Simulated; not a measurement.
# Cs2SiF6, a database entry at a rescaled volume

```xyz
9
Lattice="0.0000 4.4914 4.4914 4.4914 0.0000 4.4914 4.4914 4.4914 0.0000" Properties=species:S:1:pos:R:3 pbc="T T T"
Si    0.0000    0.0000    0.0000
Cs    2.2457    2.2457    2.2457
Cs    6.7371    6.7371    6.7371
F     1.8864    4.4914    4.4914
F     4.4914    1.8864    4.4914
F     7.0965    4.4914    4.4914
F     4.4914    7.0965    4.4914
F     4.4914    4.4914    1.8864
F     4.4914    4.4914    7.0965
```

Method: PBEsol, no spin polarisation; PAW, plane waves to 420 eV, 5×5×5 Γ-centred mesh, fermi-dirac occupations (width 0.1 eV), atoms fixed.

- Band edges: Within 0.7 eV of the edges, the states project mainly on F p (96 %) below the gap and on Si s (41 %), F p (31 %) and Cs s (18 %) above it.
- Formation energy: -3.01 eV an atom against the elements' usual phases (free molecules for gases, crystals otherwise, with no correction for O₂ or N₂), so it is bound against them; other compounds may still compete. Relaxing would lower it.
- Forces: The largest is on F8 (and as large on other atoms): 2.93 eV/Å, components (0.00, 0.00, -2.93). It makes 0° with the line to a nearest neighbour, Si1 at 1.89 Å, pointing towards it.
- Stress: The pressure is -9.7 GPa (compression positive), so with the atoms held at these fractions the cell would first shrink; the forces are large, so a full relaxation may end otherwise.
- Electronic structure: The gap is 5.91 eV, direct at the points sampled. A semilocal functional usually gives too small a gap.
- Charges: Bader charges in e: Cs +0.93, Si +3.13, F -0.83. In the mean Si gives up most and F takes most.

Origin: a database entry at a rescaled volume. Caveats: forces this large suggest misplaced atoms in the database entry; atoms or cell far from equilibrium.

The run behind this (9 atoms in its input) needed 58 s on one thread (processor not recorded). The program was a development build.
